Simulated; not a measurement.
Wanted: the native input for a run.

* Task: single point
* Functional: PBE
* Potentials or basis: built-in PAW
* Cutoff: 420 eV (not typed: the program's choice for these potentials)
* k mesh: 7 × 7 × 5
* Occupations: gaussian, width 0.02 eV
* Spin: no spin polarisation

The system is SnAu (Yuanjiangite).

```
Au Sn
1.0
     4.31400    0.00000    0.00000
    -2.15700    3.73603    0.00000
     0.00000    0.00000    5.51200
Au Sn
2 2
Cartesian
  0.0000 0.0000 2.7560
  0.0000 0.0000 0.0000
  2.1570 1.2453 4.1340
  0.0000 2.4907 1.3780
```

These files were run (other wordings do the same):

input.yaml

```yaml
crystal:
  lattice:
    - [4.314, 0.0, 0.0]
    - [-2.157, 3.7360335919, 0.0]
    - [0.0, 0.0, 5.512]
  atoms:
    - { symbol: Au, position: [0.0, 0.0, 0.5] }
    - { symbol: Au, position: [0.0, 0.0, 0.0] }
    - { symbol: Sn, position: [0.6666666667, 0.3333333333, 0.75] }
    - { symbol: Sn, position: [0.3333333333, 0.6666666667, 0.25] }
hamiltonian:
  xc: pbe
  pseudopotentials: { kind: paw }
kpoints:
  mp_grid: { grid: [7, 7, 5] }
scf:
  occupations: { method: gaussian, width: 0.02 }
output:
  forces: true
  stress: true
  eigenvalues: true
```

Potentials or basis: built-in PAW.

Launch:

```sh
$ dft run input.yaml --threads 2 --pin off --max-ram 5632MiB --backend cpu --events-out ev --progress --plain --runs-dir out
```

It gave:

| Property | Result |
| --- | --- |
| Pressure | 6.6 GPa |
| Band gap on the k mesh | none (metal or under the smearing width) |

Run time: 2.2 s on 2 threads of Intel(R) Xeon(R) Platinum 8259CL CPU @ 2.50GHz (Skylake/Cascade Lake) (shared host), peak memory 0.46 GiB.
